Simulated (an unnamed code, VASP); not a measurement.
**Cross-check of Ba3SnS4 between VASP and the unnamed code**

Aim: how closely do two programs agree when they are given the same cell, functional and k mesh? The cell is taken from a series of runs on this material, whose earlier steps may have relaxed, scaled, displaced or heated it; both programs get it as it stands.

Method: plane waves, with VASP 6.6.1 beside it; HSE06, in the unnamed code.

## 1. The structure

It takes space group P4/mmm (No. 123, tetragonal). Conventional cell: a = 6.333 Å, b = 6.333 Å, c = 7.933 Å, α = 90.00°, β = 90.00°, γ = 90.00°. Ba has 6 S at 3.17 to 3.97 Å nearest. Nearest to Ba lie 6 S at 3.17 to 3.97 Å. Sn has 4 S at 3.17 Å nearest. Nearest to S lie 6 Ba at 3.17 to 3.97 Å. S has 4 Ba at 3.17 to 3.97 Å and 2 Sn at 3.17 Å nearest. Nearest to S lie 4 Ba at 3.17 Å. Farther neighbours and most contacts between anions are not listed.

As a file:

```cif
data_structure
_symmetry_space_group_name_H-M 'P 1'
_symmetry_Int_Tables_number 1
_cell_length_a 6.3326
_cell_length_b 6.3326
_cell_length_c 7.9326
_cell_angle_alpha 90.000
_cell_angle_beta 90.000
_cell_angle_gamma 90.000
_cell_volume 318.11
loop_
_atom_site_label
_atom_site_type_symbol
_atom_site_fract_x
_atom_site_fract_y
_atom_site_fract_z
_atom_site_occupancy
Ba1 Ba 0.00000 0.50000 0.94958 1
Ba2 Ba 0.50000 0.00000 0.94958 1
Ba3 Ba 0.00000 0.00000 0.44958 1
Sn4 Sn 0.50000 0.50000 0.44958 1
S5 S 0.00000 0.00000 0.94958 1
S6 S 0.50000 0.00000 0.44958 1
S7 S 0.00000 0.50000 0.44958 1
S8 S 0.50000 0.50000 0.94958 1
```

## 2. VASP: single point, HSE06

With cell and atoms fixed, the geometry can't cause a difference; cores, projectors, grids and the points listed under the comparison can.

Lines of VASP's logs that name or quote its potential files are left out.

The run reads the wave functions of an earlier VASP run, which isn't shown here.

INCAR

```
SYSTEM = Ba3SnS4
PREC = Accurate
ENCUT = 400
EDIFF = 1E-06
NELM = 100
ISMEAR = 0
SIGMA = 0.01
LREAL = .FALSE.
ALGO = Normal
LHFCALC = .TRUE.
AEXX = 0.25
GGA = PE
HFSCREEN = 0.208
LASPH = .TRUE.
NBANDS = 42
PRECFOCK = Fast
LORBIT = 11
LWAVE = .FALSE.
LCHARG = .FALSE.
ISIF = 2
```

POSCAR

```
Ba3SnS4
1.0
    0.0000000000      6.3325770000      0.0000000000
    0.0000000000      0.0000000000      6.3325770000
    7.9325770000      0.0000000000      0.0000000000
Ba Sn S
3 1 4
Direct
    0.0000000000      0.5000000000      0.9495750246
    0.5000000000      0.0000000000      0.9495750246
    0.0000000000      0.0000000000      0.4495750246
    0.5000000000      0.5000000000      0.4495750246
    0.0000000000      0.0000000000      0.9495750246
    0.5000000000      0.0000000000      0.4495750246
    0.0000000000      0.5000000000      0.4495750246
    0.5000000000      0.5000000000      0.9495750246
```

KPOINTS

```
Automatic mesh
0
Gamma
2 2 2
0 0 0
```

The projector-augmented-wave data sets are Ba_sv, Sn_d and S (PBE family, release 64).

Run with:

```bash
$ export OMP_NUM_THREADS=3
$ mpirun -np 1 vasp_std
```

Numbers of over 12 decimals in the logs are rounded to 6 here.

The program printed:

```text
[banner, memory and clock lines left out]
running    1 mpi-ranks, on    1 nodes
 distrk:  each k-point on    1 cores,    1 groups
 distr:  one band on    1 cores,    1 groups
 Offloading initialized ...    1 GPUs detected
 POSCAR found type information on POSCAR BaSnS
 POSCAR found :  3 types and       8 ions
 LDA part: xc-table for (Slater+PW92), standard interpolation
 found WAVECAR, reading the header
 POSCAR, INCAR and KPOINTS ok, starting setup
 FFT: planning ... GRIDC
 FFT: planning ... GRID_SOFT
 FFT: planning ... GRID
 reading WAVECAR
 the WAVECAR file was read successfully
 initial charge from wavefunction
 entering main loop
       N       E                     dE             d eps       ncg     rms          rms(c)
DAV:   1    -0.419552482053E+02   -0.41955E+02   -0.10733E+00   514   0.540E+00    0.225E+00
DAV:   2    -0.419686579422E+02   -0.13410E-01   -0.11281E-01   618   0.126E+00    0.129E+00
DAV:   3    -0.419605258000E+02    0.81321E-02   -0.13666E-02   606   0.452E-01    0.809E-01
DAV:   4    -0.419592667527E+02    0.12590E-02   -0.47219E-03   564   0.241E-01    0.503E-01
DAV:   5    -0.419588887405E+02    0.37801E-03   -0.68814E-04   646   0.109E-01    0.286E-01
DAV:   6    -0.419587032456E+02    0.18549E-03   -0.20423E-04   592   0.588E-02    0.136E-01
DAV:   7    -0.419586543381E+02    0.48907E-04   -0.71305E-05   568   0.334E-02    0.582E-02
DAV:   8    -0.419586419181E+02    0.12420E-04   -0.17042E-05   526   0.179E-02    0.259E-02
DAV:   9    -0.419586384835E+02    0.34346E-05   -0.61359E-06   528   0.112E-02    0.143E-02
DAV:  10    -0.419586375796E+02    0.90392E-06   -0.24774E-06   496   0.726E-03
   1 F= -.41958638E+02 E0= -.41958638E+02  d E =-.384436E-25
```

OUTCAR, selected parts (step 2):

```text
ion  position               nearest neighbor table
   1  0.000  0.500  0.950-   5 3.17   8 3.17   5 3.17   8 3.17   2 4.48   2 4.48   2 4.48   2 4.48

  LATTYP: Found a simple tetragonal cell.
 ALAT       =     6.3325770000
 C/A-ratio  =     1.2526617521

 Subroutine GETGRP returns: Found 16 space group operations
 (whereof  8 operations were pure point group operations)

The static configuration has the point symmetry C_4v.
 The point group associated with its full space group is D_4h.

 Found      6 irreducible k-points:

   k-points           NKPTS =      6   k-points in BZ     NKDIM =      8   number of bands    NBANDS=     42

   dimension x,y,z NGX =    42 NGY =   42 NGZ =   54
   dimension x,y,z NGXF=    84 NGYF=   84 NGZF=  108

   ENCUT  =  400.0 eV  29.40 Ry    5.42 a.u.  10.33 10.33 12.94*2*pi/ulx,y,z

   NELECT =      68.0000    total number of electrons

 k-points in reciprocal lattice and weights: Automatic mesh
   0.00000000  0.00000000  0.00000000       0.125
   0.50000000  0.00000000  0.00000000       0.250
   0.50000000  0.50000000  0.00000000       0.125
   0.00000000  0.00000000  0.50000000       0.125
   0.50000000  0.00000000  0.50000000       0.250
   0.50000000  0.50000000  0.50000000       0.125

  exchange ACFDT corr.  =         0.00000000  see jH, gK, PRB 81, 115126

 average (electrostatic) potential at core
       1 -34.5135       2 -34.5135       3 -34.5994       4-100.6908       5 -84.5673
       6 -84.9587       7 -84.9587       8 -84.6659

 E-fermi :   0.7690

 k-point     1 :       0.0000    0.0000    0.0000
  band No.  band energies     occupation
    ...
     30       0.0245      2.00000
     31       0.0245      2.00000
     32       0.0875      2.00000
     33       0.2411      2.00000
     34       0.2411      2.00000
     35       3.6352      0.00000
     36       3.7360      0.00000
     37       3.7779      0.00000
     38       3.8191      0.00000
     39       3.8191      0.00000
    ...

 k-point     2 :       0.5000    0.0000    0.0000
  band No.  band energies     occupation
    ...
     30      -0.1520      2.00000
     31      -0.1385      2.00000
     32      -0.0755      2.00000
     33      -0.0026      2.00000
     34       0.3676      2.00000
     35       2.9454      0.00000
     36       3.3093      0.00000
     37       4.3028      0.00000
     38       4.5150      0.00000
     39       4.9753      0.00000
    ...

 k-point     3 :       0.5000    0.5000    0.0000
  band No.  band energies     occupation
    ...
     30      -0.5221      2.00000
     31      -0.5221      2.00000
     32      -0.5198      2.00000
     33      -0.1998      2.00000
     34       0.6700      2.00000
     35       2.5731      0.00000
     36       2.5731      0.00000
     37       2.9609      0.00000
     38       5.1052      0.00000
     39       5.4100      0.00000
    ...

  Total      -10.2466728     -4.4778205     -4.4778205     -0.0000000      0.0000000      0.0000000
  in kB      -51.6081388    -22.5528800    -22.5528800     -0.0000000      0.0000000      0.0000000
  external PRESSURE =     -32.2379663 kB  Pullay stress =       0.0000000 kB

  energy-cutoff  :      400.00
  volume of cell :      318.11
      direct lattice vectors                 reciprocal lattice vectors
     0.000000000  6.332577000  0.000000000     0.000000000  0.157913595  0.000000000
     0.000000000  0.000000000  6.332577000     0.000000000  0.000000000  0.157913595
     7.932577000  0.000000000  0.000000000     0.126062438  0.000000000  0.000000000

 POSITION                                       TOTAL-FORCE (eV/Angst)
 -----------------------------------------------------------------------------------
      7.53258      0.00000      3.16629        -0.000000     -0.000000     -0.000000
      7.53258      3.16629      0.00000        -0.000000      0.000000     -0.000000
      3.56629      0.00000      0.00000        -0.000000     -0.000000      0.000000
      3.56629      3.16629      3.16629        -0.000000     -0.000000     -0.000000
      7.53258      0.00000      0.00000        -0.000000     -0.000000     -0.000000
      3.56629      3.16629      0.00000         0.000000      0.000000     -0.000000
      3.56629      0.00000      3.16629         0.000000     -0.000000     -0.000000
      7.53258      3.16629      3.16629        -0.000000     -0.000000     -0.000000
 -----------------------------------------------------------------------------------
    total drift:                                0.000428      0.000007      0.000002

  FREE ENERGIE OF THE ION-ELECTRON SYSTEM (eV)
  ---------------------------------------------------
  free  energy   TOTEN  =       -41.9586375796 eV

  energy  without entropy=      -41.9586375796  energy(sigma->0) =      -41.95863758

 total charge
# of ion       s       p       d       tot
------------------------------------------
    1        1.998   5.628   0.196   7.822
    2        1.998   5.628   0.196   7.822
    3        1.998   5.627   0.191   7.816
    4        1.497   0.367   9.966  11.831
    5        1.311   2.426   0.000   3.736
    6        1.318   2.377   0.000   3.695
    7        1.318   2.377   0.000   3.695
    8        1.316   2.407   0.000   3.723
--------------------------------------------------
tot         12.754  26.836  10.549  50.140

[... 3 further parts left out ...]
```

The run ends at a pressure of -3.22 GPa.

(Continued in part 2 of 2.)

[Lines on the potential files, build, host, timing and source positions are cut from VASP's logs without a mark.]

[Logs are printed without paths, hosts, clocks, repeated set-up lines and the standing remarks that a program may print on its own settings, such as how far it seeks lower states.]

[Hosts, paths, dates, database ids (printed as entryN), source tags and the programs' standing remarks are cut or masked in the printed files.]

[VASP runs that did not converge can be left out without a line of their own.]
